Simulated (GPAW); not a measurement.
Runs of GPAW 26.7.0 on Sb. Symmetry: R-3m, No. 166, trigonal system. The conventional cell has a = 4.308 Å, b = 4.308 Å, c = 11.274 Å, α = 90.00°, β = 90.00°, γ = 120.00°. Sb (site symmetry 3m) has 3 Sb at 2.91 Å as nearest neighbours. 

```csv
task,level,potentials or basis,spin,cell,band path,band points,spin axis theta (degrees),spin axis phi (degrees),optimizer,gap on the mesh (eV),pressure (GPa),largest force (eV/Å)
band structure,MS2,"GPAW PAW data sets (gpaw-data 1.2.1), pw","SOC, no magnetisation",as given,"GLB1,BZGX,QFP1Z,LP",100,90,0,-,0.27,(b),0.01
band structure,SOGGA,"PAW data sets generated in the run's folder for this functional, pw","SOC, no magnetisation",as given,"GLB1,BZGX,QFP1Z,LP",60,54.7,45,-,0.27,(a),0.04
relaxation of cell and atoms,RPBE+D3(BJ),"the program's PAW data sets (release 1.2.1) made for this functional, pw",off,relaxed,-,-,-,-,LBFGS,none,0.0,-
relaxation of cell and atoms,PBEsol+D4,"PAW data sets generated in the run's folder for this functional, pw",off,relaxed to 1 GPa,-,-,-,-,BFGS,0.34,0.9,0.01
```

Alike in all rows: k mesh 5 × 5 × 5; cutoff (eV) 600; smearing fermi-dirac 0.05 eV.

**Question.** Estimate the missing entries.

**Answer.** (a) -0.4; (b) -0.7.

Caveats: spin-orbit coupling was added after a scalar SCF, so levels and gaps hold it while energy, forces, pressure and moments don't (some runs); this program's spin-orbit splittings come out too wide for heavy elements (some runs); the mesh misses the band edges, which the band path finds closer together (some runs); the real-space grid changes only in steps as the cell moves (some runs); the PAW data sets were made with another functional, which shifts forces and pressure a little (some runs).

A k mesh can miss the band edges, and rows without SOC leave out spin-orbit coupling on Sb.

A gap of «none» marks a metal or a gap under the smearing width.

Runs at the PBE level aren't shown here.

Wall times with 2 atoms in the input: SOGGA band structure, 83 s; PBEsol+D4 cell relaxation, 2.1 min; RPBE+D3(BJ) cell relaxation, 3.4 min; MS2 band structure, 7.1 min. They ran on one thread of Arm Neoverse V1. Each time covers all that its run computed. The hosts were shared with other jobs, which can slow a run.
